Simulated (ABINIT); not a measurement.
CsO:

```
CELL_PARAMETERS angstrom
2.03751 -6.22326 0.00000
2.03751 6.22326 0.00000
0.00000 0.00000 4.44976
ATOMIC_POSITIONS crystal
Cs 0.37494 0.62506 0.25000
Cs 0.62506 0.37494 0.75000
O 0.11682 0.88318 0.25000
O 0.88318 0.11682 0.75000
```

The cell comes from a database or a generator and needn't be the stable form of this composition.

- Program: ABINIT 10.8.3 (patched build)
- Task: single point
- Functional: PBE
- Potentials or basis: JTH PAW PBE v2.0
- Cutoff: 626 eV
- k mesh: 7 × 7 × 6
- Occupations: fermi-dirac, width 0.05 eV
- Spin: no spin polarisation

On this cell: pressure -1.3 GPa; largest force 0.062 eV/Å; band gap on the k mesh none (metal or under the smearing width).

The same run follows on a disturbed copy (atoms moved at random, drawn with an rms of 0.05 Å):

```xyz
4
Lattice="2.0375 -6.2233 0.0000 2.0375 6.2233 0.0000 0.0000 0.0000 4.4498" Properties=species:S:1:pos:R:3 pbc="T T T"
Cs    2.0431    1.5828    1.1046
Cs    1.9967   -1.5216    3.3652
O     2.0492    4.7313    1.0614
O     2.0435   -4.7563    3.3536
```

Problem. What does the disturbed cell give?

Solution. The energy (extrapolated to zero smearing) moves by +1.4 meV/atom; pressure -1.3 GPa; largest force 0.155 eV/Å; band gap on the k mesh none (metal or under the smearing width).

Forces in eV/Å, atoms in the order of the input:
```
Cs  -0.001  0.068  0.041
Cs   0.045 -0.106 -0.104
O   -0.043  0.000  0.087
O   -0.001  0.038 -0.025
```

Stress tensor (GPa, compression positive):
```
-1.91  0.07 -0.02
 0.07 -0.27  0.05
-0.02  0.05 -1.59
```

Cost: of two timed runs behind this (PBE single point; inputs of 4 atoms), the shorter took 4.1 min of wall time and the longer 15 min, on one thread of Arm Neoverse V2. Launch command: `abinit run.abi > log 2>&1`. The hosts were shared with other jobs, which can slow a run.
